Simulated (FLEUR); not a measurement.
# TiNi (Pm-3m) in FLEUR: density of states with LDA

Aim: the density of states of TiNi with LDA.

All numbers are computed with FLEUR MaX-R8.1 (later development tree); they aren't measurements. Logs are shortened: lines on timing, memory, paths and dates and some standing lists are left out, and cuts for length are marked.

## 1. The crystal as given

It takes space group Pm-3m (No. 221, cubic). Conventional cell: a = 2.988 Å, b = 2.988 Å, c = 2.988 Å, α = 90.00°, β = 90.00°, γ = 90.00°. Ni (site symmetry m-3m) is surrounded by 8 Ti at 2.59 Å. Ti (site symmetry m-3m) is surrounded by 8 Ni at 2.59 Å.

The cell comes from a database or a generator and needn't be the stable form of this composition.

## 2. Density of states, LDA, collinear spin, antiferromagnetic start

Contents of inp.xml:

```xml
<?xml version="1.0" encoding="UTF-8" standalone="no"?>
<fleurInput fleurInputVersion="0.39">
   <comment>
      TiNi                                                                                                
   </comment>
   <calculationSetup>
      <cutoffs Kmax="4.0" Gmax="20.0" GmaxXC="20.0" numbands="0"/>
      <scfLoop itmax="60" minDistance="0.00001" maxIterBroyd="15" imix="Anderson" alpha="0.05" precondParam="0.0" spinf="2.0" sdNocoIR="T"/>
      <coreElectrons ctail="T" frcor="F" kcrel="0" coretail_lmax="0"/>
      <xcFunctional name="vwn" relativisticCorrections="F"/>
      <magnetism jspins="2"/>
      <soc l_soc="F" theta="0.0" phi="0.0" spav="F"/>
      <expertModes spex="0" secvar="F"/>
      <geometryOptimization l_f="F" forcealpha="1.0" forcemix="BFGS" epsdisp="0.00001" epsforce="0.00001"/>
      <ldaU l_linMix="F" mixParam="0.05" spinf="1.0"/>
   </calculationSetup>
   <cell>
      <bzIntegration valenceElectrons="30.0" mode="hist" fermiSmearingEnergy="0.00183747">
         <kPointListSelection listName="default-1"/>
         <!-- k-points included here -->
         <xi:include xmlns:xi="http://www.w3.org/2001/XInclude" href="kpts.xml"> </xi:include>
      </bzIntegration>
      <!-- symmetry operations included here -->
      <xi:include xmlns:xi="http://www.w3.org/2001/XInclude" href="sym.xml"> </xi:include>
      <bulkLattice scale="1.0">
         <bravaisMatrix>
[... 33 lines left out ...]
         <lo type="SCLO" l="0" n="3" eDeriv="0"/>
         <lo type="SCLO" l="1" n="3" eDeriv="0"/>
         <lo type="SCLO" l="1" n="3" eDeriv="1"/>
         <lo type="SCLO" l="2" n="3" eDeriv="2"/>
         <lo type="SCLO" l="3" n="4" eDeriv="2"/>
      </species>
   </atomSpecies>
   <atomGroups>
      <atomGroup species="Nickel (Ni1.000">
         <relPos label="                   1">.0000000000 .0000000000 .0000000000</relPos>
         <force calculate="T" relaxXYZ="TTT"/>
      </atomGroup>
      <atomGroup species="Titanium (-1.001">
         <relPos label="                   2">1.000/2.000 1.000/2.000 1.000/2.000</relPos>
         <force calculate="T" relaxXYZ="TTT"/>
      </atomGroup>
   </atomGroups>
   <output dos="F" band="F" slice="F">
      <checks vchk="F" cdinf="F"/>
      <bandDOS minEnergy="-.5*Htr" maxEnergy="0.5*Htr" sigma="0.015" storeEVData="T"/>
      <vacuumDOS vacdos="F" integ="F" star="F" nstars="0" locx1="0.0" locy1="0.0" locx2="0.0" locy2="0.0" nstm="0" tworkf="0.0"/>
      <unfoldingBand unfoldBand="F" supercellX="1" supercellY="1" supercellZ="1"/>
      <plotting iplot="0" polar="F">
         <plot TwoD="T" vec1="  1.0  0.0  0.0" vec2="  0.0  1.0  0.0" vec3="  0.0  0.0  1.0" zero="  0.0  0.0  0.0" file="plot"/>
      </plotting>
      <chargeDensitySlicing numkpt="0" minEigenval="0.0" maxEigenval="0.0" nnne="0" pallst="F"/>
      <specialOutput eonly="F"/>
      <moessbauerParams electricFieldGradient="T" isomerShift="T" coreHyperfine="T" valenceHyperfine="T"/>
      <magneticCircularDichroism mcd="F" energyLo="-10.0" energyUp="0.0"/>
   </output>
  <!-- We include the file relax.xml here to enable relaxations (see documentation) -->
  <xi:include xmlns:xi="http://www.w3.org/2001/XInclude" href="relax.xml"> <xi:fallback/> </xi:include>
</fleurInput>
```

Contents of crystal.txt:

```
TiNi
&input cartesian=F /
2.9880661300  0.0000000000  0.0000000000
0.0000000000  2.9880661300  0.0000000000
0.0000000000  0.0000000000  2.9880661300
1.8897261246
1.0 1.0 1.0

2
28 0.0000000000  0.0000000000  0.0000000000 : 1.000
22 0.5000000000  0.5000000000  0.5000000000 : -1.001

&kpt div1=9 div2=9 div3=9 gamma=T /
```

Contents of inp.xml (dos):

```
<?xml version="1.0" encoding="UTF-8" standalone="no"?>
<fleurInput fleurInputVersion="0.39">
   <comment>
      TiNi                                                                                                
   </comment>
   <calculationSetup>
      <cutoffs Kmax="4.0" Gmax="20.0" GmaxXC="20.0" numbands="0"/>
      <scfLoop itmax="60" minDistance="0.00001" maxIterBroyd="15" imix="Anderson" alpha="0.05" precondParam="0.0" spinf="2.0" sdNocoIR="T"/>
      <coreElectrons ctail="T" frcor="F" kcrel="0" coretail_lmax="0"/>
      <xcFunctional name="vwn" relativisticCorrections="F"/>
      <magnetism jspins="2"/>
      <soc l_soc="F" theta="0.0" phi="0.0" spav="F"/>
      <expertModes spex="0" secvar="F"/>
      <geometryOptimization l_f="F" forcealpha="1.0" forcemix="BFGS" epsdisp="0.00001" epsforce="0.00001"/>
      <ldaU l_linMix="F" mixParam="0.05" spinf="1.0"/>
   </calculationSetup>
   <cell>
      <bzIntegration valenceElectrons="30.0" mode="hist" fermiSmearingEnergy="0.00183747">
         <kPointListSelection listName="default-1"/>
         <!-- k-points included here -->
         <xi:include xmlns:xi="http://www.w3.org/2001/XInclude" href="kpts.xml"> </xi:include>
      </bzIntegration>
      <!-- symmetry operations included here -->
      <xi:include xmlns:xi="http://www.w3.org/2001/XInclude" href="sym.xml"> </xi:include>
      <bulkLattice scale="1.0">
         <bravaisMatrix>
[... 32 lines left out ...]
         <energyParameters s="4" p="4" d="3" f="4"/>
         <lo type="SCLO" l="0" n="3" eDeriv="0"/>
         <lo type="SCLO" l="1" n="3" eDeriv="0"/>
         <lo type="SCLO" l="1" n="3" eDeriv="1"/>
         <lo type="SCLO" l="2" n="3" eDeriv="2"/>
         <lo type="SCLO" l="3" n="4" eDeriv="2"/>
      </species>
   </atomSpecies>
   <atomGroups>
      <atomGroup species="Nickel (Ni1.000">
         <relPos label="                   1">.0000000000 .0000000000 .0000000000</relPos>
         <force calculate="T" relaxXYZ="TTT"/>
      </atomGroup>
      <atomGroup species="Titanium (-1.001">
         <relPos label="                   2">1.000/2.000 1.000/2.000 1.000/2.000</relPos>
         <force calculate="T" relaxXYZ="TTT"/>
      </atomGroup>
   </atomGroups>
   <output dos="T" band="F" slice="F">
      <checks vchk="F" cdinf="F"/>
      <bandDOS minEnergy="-0.8*Htr" maxEnergy="0.5*Htr" sigma="0.005" storeEVData="T"/>
      <vacuumDOS vacdos="F" integ="F" star="F" nstars="0" locx1="0.0" locy1="0.0" locx2="0.0" locy2="0.0" nstm="0" tworkf="0.0"/>
      <unfoldingBand unfoldBand="F" supercellX="1" supercellY="1" supercellZ="1"/>
      <plotting iplot="0" polar="F">
         <plot TwoD="T" vec1="  1.0  0.0  0.0" vec2="  0.0  1.0  0.0" vec3="  0.0  0.0  1.0" zero="  0.0  0.0  0.0" file="plot"/>
      </plotting>
      <chargeDensitySlicing numkpt="0" minEigenval="0.0" maxEigenval="0.0" nnne="0" pallst="F"/>
      <specialOutput eonly="F"/>
      <moessbauerParams electricFieldGradient="T" isomerShift="T" coreHyperfine="T" valenceHyperfine="T"/>
      <magneticCircularDichroism mcd="F" energyLo="-10.0" energyUp="0.0"/>
   </output>
  <!-- We include the file relax.xml here to enable relaxations (see documentation) -->
  <xi:include xmlns:xi="http://www.w3.org/2001/XInclude" href="relax.xml"> <xi:fallback/> </xi:include>
</fleurInput>
```

Potentials or basis: all-electron, FLAPW.

On the command line:

```console
$ inpgen -f crystal.txt -profile fast
$ # inp.xml edited to the form shown
$ fleur_MPI
$ fleur_MPI   # second run, on inp.xml (dos)
```

Output:

```text
Welcome to FLEUR        (www.flapw.de)
      MaX-Release 8.1          (www.max-centre.eu)

 ========== k-point set info ==========
 Selected k-point list: default-1
 k-point list type: mesh
 9 x 9 x 9
 Number of k points: 35

 ------------Calculation Setup---------------------------
 Number of MPI-tasks      :            1
 Number of PE/node        :            1
 Number of OMP-threads    :            1
 Most efficient MPI parallelization for:
           1           5           7          35
 Additional eigenvalue parallelization possible
 Number of basis functions:          271
 Approximate size of matrices (H+S) per k-point:         0.001 GB
 --------------------------------------------------------
 Iteration:     1   Distance:      24.26314341 me/bohr^3
 Iteration:     2   Distance:      20.36703011 me/bohr^3
 Iteration:     3   Distance:      14.93365873 me/bohr^3
 Iteration:     4   Distance:      22.72545998 me/bohr^3
 Iteration:     5   Distance:      19.05666077 me/bohr^3
 Iteration:     6   Distance:      33.91070234 me/bohr^3
 Iteration:     7   Distance:      36.58576856 me/bohr^3
 Iteration:     8   Distance:      13.27912458 me/bohr^3
 Iteration:     9   Distance:       4.83080463 me/bohr^3
 Iteration:    10   Distance:       6.39079676 me/bohr^3
[... 16 lines left out ...]
 Iteration:    27   Distance:       0.00416037 me/bohr^3
 Iteration:    28   Distance:       0.00251639 me/bohr^3
 Iteration:    29   Distance:       0.00036483 me/bohr^3
 Iteration:    30   Distance:       0.00016108 me/bohr^3
 Iteration:    31   Distance:       0.00015584 me/bohr^3
 Iteration:    32   Distance:       0.00010918 me/bohr^3
 Iteration:    33   Distance:       0.00005366 me/bohr^3
 Iteration:    34   Distance:       0.00003248 me/bohr^3
 Iteration:    35   Distance:       0.00003296 me/bohr^3
 Iteration:    36   Distance:       0.00000834 me/bohr^3

 ********************************************************************
 Run finished successfully
 Stop message:
   all done
 ********************************************************************
```

Wall time 46 s (1 thread of Intel Xeon 6975P-C (Granite Rapids), shared host); peak memory 0.09 GiB.

Results:

```yaml
Free_energy: -64503.3284 eV
Band_gap_on_the_k_mesh: none (metal or under the smearing width)
Net_moment: 0.00 μB per cell
Valence_electrons_inside_the_program's_atomic_spheres: Ni 17.10; Ti 10.10 (radii Ni 2.26, Ti 2.26 bohr)
```

States per cell in windows of 1 eV (zero at the Fermi level; states under -8 eV left out):
```
from (eV)    up  down
     -8.0  0.04  0.04
     -7.0  0.09  0.09
     -6.0  0.20  0.20
     -5.0  0.46  0.46
     -4.0  1.36  1.36
     -3.0  3.08  3.08
     -2.0  0.79  0.79
     -1.0  0.93  0.93
      0.0  1.66  1.66
      1.0  0.96  0.96
      2.0  1.20  1.20
```

Core levels (eV from the Fermi level):
| atom | levels |
| --- | --- |
| 1 Ni | 1s1/2 -8185.6, 2s1/2 -971.8, 2p1/2 -847.9, 2p3/2 -830.4 |
| 2 Ti | 1s1/2 -4849.5, 2s1/2 -529.8, 2p1/2 -442.1, 2p3/2 -436.4 |
